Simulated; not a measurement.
**From the elastic tensor of HfOs to moduli and sound speeds**

The calculation used DFT PBEsol, scalar-relativistic, plane waves, PAW. Cutoff 420 eV, 14×14×14 k-points (Γ-centred), Fermi-Dirac smearing of 0.15 eV. No spin polarisation.

Symmetry: Pm-3m, No. 221, cubic system. Conventional cell: a = 3.224 Å, b = 3.224 Å, c = 3.224 Å, α = 90.00°, β = 90.00°, γ = 90.00°. Around Hf (site symmetry m-3m) lie 8 Os at 2.79 Å. Around Os (site symmetry m-3m) lie 8 Hf at 2.79 Å.

In a metal, frequencies and elastic constants depend on the k mesh and the smearing, soft modes and shear constants most. Spin–orbit coupling is left out, which can shift energies with elements as heavy as these.

Relaxed-ion constants (GPa, on the Cartesian axes of the calculation):
C11 = 429.7, C12 = 144.1, C13 = 144.1, C22 = 429.7, C23 = 144.1, C33 = 429.7, C44 = 114.2, C55 = 114.2, C66 = 114.2 GPa; the others vanish.

Density 18.271 g/cm³; 2 atoms in 33.51 Å³.

The values that follow are for a polycrystal of randomly turned grains, by Hill's mean where one number stands.

With S = C⁻¹: B_V = (C11+C22+C33+2(C12+C13+C23))/9, G_V = (C11+C22+C33−C12−C13−C23+3(C44+C55+C66))/15, 1/B_R = S11+S22+S33+2(S12+S13+S23), 15/G_R = 4(S11+S22+S33−S12−S13−S23)+3(S44+S55+S66); Hill is their mean. Then v_l = √((B+4G/3)/ρ), v_t = √(G/ρ), v_m = [(2/v_t³+1/v_l³)/3]^(−1/3) and Θ = (ħ/k_B)·v_m·(6π²n/V)^(1/3) for n atoms in the volume V; E = 9BG/(3B+G), ν = (3B−2G)/(2(3B+G)) and A^U = 5G_V/G_R + B_V/B_R − 6.

| Property | Result |
| --- | --- |
| Bulk modulus, Voigt / Reuss / Hill | 239.3 / 239.3 / 239.3 GPa |
| Shear modulus, Voigt / Reuss / Hill | 125.6 / 124.1 / 124.9 GPa |
| Young's modulus | 319 GPa |
| Poisson ratio | 0.278 |
| Pugh ratio B/G | 1.92 (over 1.75, the rule of thumb for ductile) |
| Universal anisotropy index | 0.06 |
| Longitudinal and transverse sound speeds | 4713 and 2614 m/s |
| Debye temperature from the mean sound speed | 339 K |

Cost: 1 run of about 2.7 core-minutes, on Arm Neoverse V1 (shared hosts).